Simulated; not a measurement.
# What is wrong with this input? (ScAl2)

Someone meant to compute ScAl2 with PBEsol, plane waves and PAW and wrote this input.

```yaml
crystal:
  lattice:
    - [0.0, 7.1387318136, 7.1387318136]
    - [7.1387318136, 0.0, 7.1387318136]
    - [7.1387318136, 7.1387318136, 0.0]
  atoms:
    - { symbol: Sc, position: [0.5, 0.5, 0.5] }
    - { symbol: Sc, position: [0.75, 0.75, 0.75] }
    - { symbol: Al, position: [0.125, 0.125, 0.125] }
    - { symbol: Al, position: [0.625, 0.125, 0.125] }
    - { symbol: Al, position: [0.125, 0.625, 0.125] }
    - { symbol: Al, position: [0.125, 0.125, 0.625] }
basis:
  ecutwfc: 420
kpoints:
  mp_grid: { grid: [4, 4, 4] }
hamiltonian:
  xc: pbesol
scf:
  occupations: { method: gaussian, width: 0.1 }
  max_iter: 90
output:
  forces: true
  stress: true
  eigenvalues: true
```

Command:

```bash
dft run input.yaml --threads 1 --pin off --max-ram 2560MiB --backend cpu --events-out ev --progress --plain --runs-dir out
```

From the log (HF is the Harris–Foulkes energy, dr2 the density residual in eV):

```text
band count auto-derived: 27, from the close of a first SCF at 23 (N_el = 34.0; filled up to band 17; 23 by the electrons, moments and atoms)
Pseudopotential: Sc, paw, valence charge 11, recommended cutoff 420 eV (normal)
Pseudopotential: Al, paw, valence charge 3, recommended cutoff 420 eV (normal)
Crystal: 6 atoms, lattice volume = 727.601 Å³
Basis set: ecut = 420 eV, 14211 PW (Γ), exchange–correlation on 144×144×144 points (8 copies of the dense FFT grid, shifted against one another)
Bands: 23, of which v1, the nominal top of the filled ones, is band 17 counted from 1 (16 counted from 0)
Symmetry: 48 space group operations
Space group: Fd-3m (ITA 227), of the structure as read, at distance tolerance 9.0e-5 Å
k-points: 8 of 64
PAW frozen core: Sc, regenerated for the run's functional, and the local potential with it (the file was generated under x = pbe(κ = 0.804, μ = 0.2195), c = pbe(β = 0.0667))
PAW frozen core: Al, regenerated for the run's functional, and the local potential with it (the file was generated under x = pbe(κ = 0.804, μ = 0.2195), c = pbe(β = 0.0667))
Initial density: superposition of atomic densities, corrected by the library's trained network
SCF iter   1: HF=-6299.266791 eV  Δρ=4.46e-3  dr2=4.76e-1
SCF iter   2: HF=-6299.264359 eV  Δρ=3.54e-3  dr2=3.59e-1
SCF iter   3: HF=-6299.261463 eV  Δρ=1.48e-3  dr2=6.25e-2
SCF iter   4: HF=-6299.278852 eV  Δρ=4.97e-4  dr2=4.61e-3
   ...
SCF iter   9: HF=-6299.282192 eV  Δρ=2.09e-5  dr2=1.07e-5
SCF iter  10: HF=-6299.282192 eV  Δρ=7.87e-6  dr2=1.47e-6
SCF iter  11: F=-6299.282192 eV  HF=-6299.282192 eV  Δρ=6.07e-7  dr2=5.44e-9
SCF 1, on 23 bands, converged in 11 iterations: F = -6299.282192 eV; the run's SCF on all bands comes behind
The result of the SCF on 23 bands, without a stress, told ahead of the SCF on all bands, whose result is the run's:
SCF converged after 11 iterations
Free energy (F): -6299.282192 eV
E sigma→0 (E₀):  -6299.166719 eV
Entropy (-TS):   -0.230946 eV (-38.491 meV/atom)
Fermi energy:    -1.095685 eV
--- Forces (eV/Å), atoms counted from 1 ---
  atom   1  Sc     0.00000000     0.00000000    -0.00000000
  atom   2  Sc     0.00000000    -0.00000000    -0.00000000
  atom   3  Al     0.00000000    -0.00000000    -0.00000000
  atom   4  Al     0.00000000    -0.00000000     0.00000000
  atom   5  Al     0.00000000    -0.00000000    -0.00000000
  atom   6  Al     0.00000000     0.00000000     0.00000000
```

Task: Which fault does the input hold?
A. Lattice vectors in bohr read as angstrom
B. Cartesian positions typed as fractional ones
C. A relaxation cut at too few steps
D. A functional's name that the program doesn't know
E. A charge on a gapped cell under fixed occupations

Result: A. Every length is 1.89 times too long, so the atoms are nearly free. The cure is the vectors in angstrom.

The change to the input (which also takes the mesh and iteration limit of the reference run):

```diff
 crystal:
   lattice:
-    - [0.0, 7.1387318136, 7.1387318136]
-    - [7.1387318136, 0.0, 7.1387318136]
-    - [7.1387318136, 7.1387318136, 0.0]
+    - [0.0, 3.7776526849, 3.7776526849]
+    - [3.7776526849, 0.0, 3.7776526849]
+    - [3.7776526849, 3.7776526849, 0.0]
 kpoints:
-  mp_grid: { grid: [4, 4, 4] }
+  mp_grid: { grid: [8, 8, 8] }
 scf:
-  max_iter: 90
```

Result of the mended run: a pressure of -1.03 GPa, no gap. The faulty run's energy lay 4.12 eV per atom higher.

The mended run took 7.6 s on 1 thread of Intel(R) Xeon(R) Platinum 8259CL CPU @ 2.50GHz (Skylake/Cascade Lake) (shared host), peak memory 0.45 GiB.